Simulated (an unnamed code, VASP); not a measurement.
One calculation of MgZnO2, two programs

```xyz
4
Lattice="3.1404 0.0000 0.0000 -1.5702 2.7197 0.0000 0.0000 0.0000 5.4696" Properties=species:S:1:pos:R:3 pbc="T T T"
Mg    0.0000    1.8131    2.7169
Zn    1.5702    0.9066    0.0174
O     0.0000    1.8131    4.8282
O     1.5702    0.9066    2.1295
```

Change from the starting cell: strain -0.050 along x and y, +0.050 along z, atoms carried along.

Alike in both runs: task single point; functional PBE; k mesh 9 × 9 × 6; occupations gaussian, width 0.05 eV; no spin polarisation.

```csv
,VASP,unnamed code
version,VASP 6.6.1,unnamed code
potentials or method,"VASP PAW PBE potentials, release 64 (Mg, Zn, O)","scalar-relativistic, plane waves, PAW"
plane-wave cutoff (eV),520,420
valence electrons in the cell,26,34
```

The unnamed code gave:

- gap on the k mesh at the Fermi level (eV): 1.62
- least direct gap on the mesh (eV): 1.62
- pressure (GPa): 8.9
- largest component of the traceless stress (GPa): 14.59
- rms of the force components (eV/Å): 0.439

Q: What did VASP give for the same quantities?

A: gap on the k mesh at the Fermi level (eV): 1.61; least direct gap on the mesh (eV): 1.61; pressure (GPa): 9.3; largest component of the traceless stress (GPa): 15.00; rms of the force components (eV/Å): 0.462.

Atom by atom the forces differ by 0.034 eV/Å (rms over components). The functional is the same, so the differences come from potentials, cutoffs and numerics. The two sets of potentials don't hold the same shells in valence.

Caveats: an odd mesh through Γ misses points on the zone boundary, where band edges often lie.
